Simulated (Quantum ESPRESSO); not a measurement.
SrC2:

```
Sr C
1.0
    -2.05715    2.05715    3.38300
     2.05715   -2.05715    3.38300
     2.05715    2.05715   -3.38300
Sr C
1 2
Direct
  0.00000 0.00000 0.00000
  0.58800 0.58800 0.00000
  0.41200 0.41200 0.00000
```

Base run:

```yaml
Program: Quantum ESPRESSO 7.5
Functional: WC
Potentials_or_basis: GBRV 1.5 PBE
Cutoff: 612 eV
Density_cutoff: 4898 eV
k_mesh: 6 × 6 × 6, shifted
Occupations: fermi-dirac, width 0.05 eV
Spin: no spin polarisation
```

Its results: pressure 5.7 GPa; largest force 7.232 eV/Å; electronic dielectric tensor (diagonal) 3.29, 3.29, 3.76.

Question: After a change of settings the same cell gave: pressure 2.8 GPa; largest force 6.358 eV/Å; electronic dielectric tensor (diagonal) 3.31, 3.31, 3.75. Which change was it?
A. functional from WC to PBEsol; potentials or basis from GBRV 1.5 PBE to GBRV 1.5 PBEsol
B. functional from WC to PBE
C. functional from WC to LDA; potentials or basis from GBRV 1.5 PBE to GBRV 1.5 LDA
D. functional from WC to AM05

Answer: C.

Caveats: the potentials were made for another functional, which shifts forces and pressure (some runs); the cell is more than 3 GPa from zero pressure, which shifts response properties (some runs); forces of over 1 eV/Å show positions far from the minimum, so gaps and moduli don't describe the material at rest (some runs).

Cost: 6 timed runs behind this (inputs of 3 atoms) took 5.8 to 6.5 min of wall time each (median 6 min), on one thread of Intel Xeon at 2.5 GHz (Skylake/Cascade Lake). The hosts were shared with other jobs, which can slow a run.
